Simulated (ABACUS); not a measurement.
**Sb2Au under changes of volume**

One of the cells (24.573 Å³/atom); the others are scaled copies at fixed shape and fractional positions:

```xyz
3
Lattice="0.0000 3.3280 3.3280 3.3280 0.0000 3.3280 3.3280 3.3280 0.0000" Properties=species:S:1:pos:R:3 pbc="T T T"
Au    0.0000    0.0000    0.0000
Sb    4.9920    4.9920    4.9920
Sb    1.6640    1.6640    1.6640
```

- Program: ABACUS 3.10.1
- Functional: PBE
- Potentials or basis: PseudoDojo NC SR 0.4.1 PBE standard
- Cutoff: 1102 eV
- Density cutoff: 4408 eV
- Basis: plane waves
- k mesh: 7 × 7 × 7
- Occupations: fermi-dirac, width 0.05 eV
- Spin: no spin polarisation

```tsv
volume (Å³/atom)	energy over the lowest point (meV/atom)	pressure (GPa)
23.099	178.61	17.5
23.590	129.55	14.4
24.082	?	?
24.573	57.05	9.3
25.064	31.87	7.1
25.556	13.08	5.1
26.047	0.00	3.4
```

Question: What does the run at 24.082 Å³/atom give?

Answer: Energy over the lowest point 89.33 meV/atom; pressure 11.7 GPa.

Worked out: A Birch-Murnaghan fit of order 3 (a polynomial in V^(-2/3)) to the other rows has no minimum within the range. It gives 89.29 meV/atom at 24.082 Å³/atom, against the run's 89.33, and -dE/dV = 11.8 GPa, against 11.7.

Energies are extrapolated to zero smearing.

Time and hardware: 7 timed runs behind this (PBE equation of state; inputs of 3 atoms) took 23 to 32 s of wall time each (median 30 s), on 4 MPI ranks of Intel Xeon Platinum 8259CL (Skylake/Cascade Lake). Launch command: `OMP_NUM_THREADS=1 mpirun -np 4 abacus > log`. The hosts were shared with other jobs.
